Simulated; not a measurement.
# TiAu: what symmetry allows forces and stress to be

```
Ti Au
1.0
     3.47977    0.00000    0.00000
     0.00000    3.47977    0.00000
     0.00000    0.00000    6.30072
Ti Au
2 2
Direct
  0.00000 0.50000 0.85071
  0.50000 0.00000 0.14929
  0.00000 0.50000 0.35856
  0.50000 0.00000 0.64144
```

All numbers below come from DFT PBE, scalar-relativistic, plane waves, PAW.

Cutoff 420 eV; k points 12×12×8 on the computed 4-atom cell (Γ-centred); Gaussian smearing, width 0.10 eV; no spin polarisation.

This distorted cell has space group P4/nmm, with 16 operations.

**Question.** Without a calculation: in which directions can each atom feel a force?

**Answer.** A force must be left unchanged by every operation that keeps its atom in place, so it lies in the space that those operations leave fixed. Atoms that the group maps onto each other feel forces of one size.
```tsv
atom	site symmetry	operations at the site	equivalent to atom	allowed force (Cartesian)
Ti1	4mm	8	1	along (0.00, 0.00, 1.00)
Ti2	4mm	8	1	along (0.00, 0.00, 1.00)
Au3	4mm	8	3	along (0.00, 0.00, 1.00)
Au4	4mm	8	3	along (0.00, 0.00, 1.00)
```

That leaves 2 independent force components of 12. A relaxation in this cell that keeps the symmetry moves the atoms in these directions alone.

**Question.** And the stress tensor?

**Answer.** It must be invariant under the point group, which leaves 2 independent components: yz, xz, xy vanish; xx = yy.

**Question.** Do the computed values obey this?

**Answer.** Yes. Forces (eV/Å):
```
Ti1  0.000  0.000  0.655
Ti2  0.000  0.000 -0.655
Au3  0.000  0.000  0.042
Au4  0.000  0.000 -0.042
```

Stress (GPa, compression positive, xx yy zz yz xz xy): -10.54 -10.54 -11.60 0.00 0.00 0.00. The program imposes the same operations on density, forces and stress, so this confirms the analysis and is no independent test of the calculation.

Spin–orbit coupling is left out, which can shift energies with elements as heavy as these.

Time and hardware: the PBE single point behind this (4 atoms in its input) took 13 s of wall time on one thread (processor not recorded). The program was a development build.
